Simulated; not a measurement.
SmAg:

```
CELL_PARAMETERS angstrom
3.67300 0.00000 0.00000
0.00000 3.67300 0.00000
0.00000 0.00000 3.67300
ATOMIC_POSITIONS crystal
Sm 0.50000 0.50000 0.50000
Ag 0.00000 0.00000 0.00000
```

Alike in all runs: program unnamed; functional PBE; potentials or basis built-in PAW; cutoff 420 eV (not typed: the program's choice for these potentials); k mesh 7 × 7 × 7; occupations fermi-dirac, width 0.05 eV.

Starts and where they ended:

```csv
start,free energy over the lowest (meV/atom),net moment (μB),site or absolute moments (μB),gap
no spin polarisation,2414.6,-,-,none (metal or under the smearing width)
"collinear spin, random start of up to 2.34 μB",0.0,-5.92,Sm -5.67; Ag -0.03,none (metal or under the smearing width)
"collinear spin, ferromagnetic start of up to 5 μB",0.0,5.92,Sm +5.67; Ag +0.03,none (metal or under the smearing width)
```

Allowing spin polarisation gains 2415 meV/atom. A still lower state may exist.

Caveats: without U or exact exchange the f levels are misplaced, which can close gaps and shift moments and volumes; the magnetic or orbital state may not be the lowest (some runs); spin-orbit coupling is left out, which moves the levels of the heavy elements (some runs).

Timing: 3 timed runs behind this (PBE single point; inputs of 2 atoms) took 5.9 to 15 s of wall time each, on 2 threads of Arm Neoverse V1. Launch command: `dft run input.yaml --threads 2 --pin off --max-ram 5632MiB --backend cpu --events-out ev --progress --plain --runs-dir out`. The hosts were shared, so the times are rough. The program was a development build.
